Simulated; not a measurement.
Density of states of Re2C (P6_3/mmc, a = 2.835 Å, b = 2.835 Å, c = 9.821 Å, α = 90.00°, β = 90.00°, γ = 120.00°), in states per eV and primitive cell, averaged over bins of 0.4 eV. Level of theory: DFT PBEsol, scalar-relativistic, plane waves, PAW.

Plane waves to 420 eV, a k mesh through Γ of 12×12×4 on the computed 6-atom cell and Gaussian smearing (0.10 eV); no spin polarisation.

The cell is relaxed at this level. The states (both spins) are summed by tetrahedra on a 18×18×6 mesh at the self-consistent density. Energies are bin centres; the table starts no lower than −8 eV and ends at 6 eV, or lower where the solved bands end.

It is a metal at this level.

| E − E_F (eV) | total | Re 5d | C 2p | Re 6s | C 2s |
| --- | --- | --- | --- | --- | --- |
| -7.85 | 2.72 | 1.14 | 0.99 | 0.47 | 0.03 |
| -7.45 | 4.09 | 1.86 | 1.51 | 0.55 | 0.06 |
| -7.05 | 2.42 | 1.27 | 0.83 | 0.23 | 0.03 |
| -6.65 | 4.05 | 2.15 | 1.44 | 0.33 | 0.04 |
| -6.25 | 3.47 | 1.85 | 1.27 | 0.23 | 0.05 |
| -5.85 | 3.08 | 1.92 | 0.82 | 0.20 | 0.08 |
| -5.45 | 3.03 | 2.21 | 0.46 | 0.22 | 0.06 |
| -5.05 | 2.62 | 1.95 | 0.43 | 0.17 | 0.02 |
| -4.65 | 3.79 | 2.87 | 0.63 | 0.19 | 0.03 |
| -4.25 | 5.29 | 3.92 | 1.06 | 0.17 | 0.03 |
| -3.85 | 6.84 | 4.91 | 1.44 | 0.32 | 0.03 |
| -3.45 | 4.59 | 3.36 | 0.67 | 0.24 | 0.14 |
| -3.05 | 5.04 | 3.76 | 0.70 | 0.20 | 0.17 |
| -2.65 | 5.94 | 4.54 | 0.81 | 0.29 | 0.08 |
| -2.25 | 4.26 | 3.31 | 0.48 | 0.28 | 0.05 |
| -1.85 | 3.24 | 2.65 | 0.26 | 0.20 | 0.01 |
| -1.45 | 4.28 | 3.64 | 0.33 | 0.14 | 0.01 |
| -1.05 | 4.58 | 3.82 | 0.47 | 0.09 | 0.02 |
| -0.65 | 2.25 | 1.89 | 0.24 | 0.03 | 0.01 |
| -0.25 | 1.66 | 1.41 | 0.19 | 0.02 | 0.01 |
| 0.15 | 1.45 | 1.25 | 0.16 | 0.01 | 0.00 |
| 0.55 | 1.53 | 1.31 | 0.17 | 0.02 | 0.01 |
| 0.95 | 2.05 | 1.73 | 0.22 | 0.04 | 0.02 |
| 1.35 | 3.16 | 2.63 | 0.36 | 0.06 | 0.03 |
| 1.75 | 4.02 | 3.37 | 0.44 | 0.07 | 0.06 |
| 2.15 | 4.17 | 3.62 | 0.32 | 0.06 | 0.08 |
| 2.55 | 5.06 | 4.49 | 0.31 | 0.07 | 0.09 |
| 2.95 | 4.54 | 3.91 | 0.29 | 0.10 | 0.14 |
| 3.35 | 3.92 | 3.18 | 0.30 | 0.13 | 0.21 |
| 3.75 | 2.33 | 1.64 | 0.38 | 0.11 | 0.12 |
| 4.15 | 4.21 | 2.47 | 0.95 | 0.18 | 0.40 |
| 4.55 | 4.61 | 2.50 | 1.14 | 0.18 | 0.54 |
| 4.95 | 2.72 | 1.37 | 0.78 | 0.15 | 0.26 |
| 5.35 | 2.78 | 1.35 | 1.03 | 0.15 | 0.11 |
| 5.75 | 3.46 | 1.63 | 1.37 | 0.21 | 0.09 |

The columns after the total are the main Löwdin projections on the occupied valence shells of the potentials; 2 others are left out. The rest of the total lies in those, in shells that are empty in the free atom, which aren't projected, and between the atoms.

Spin-orbit coupling is left out, which matters for the bands of heavy elements.

Whether Re2C exists in this form wasn't checked.

Run times: 3 timed runs behind this (inputs of 2 to 6 atoms) took 0.39 to 47 s of wall time each, on 1 to 4 threads of Arm Neoverse V1 (where recorded). Of these: PBEsol single point, 47 s on 2 threads. Launch command of the longest: `dft run input.yaml --threads 2 --pin off --max-ram 5120MiB --backend cpu --events-out ev --progress --plain --runs-dir out`. Some hosts were shared, so the times are rough. The program was a development build.
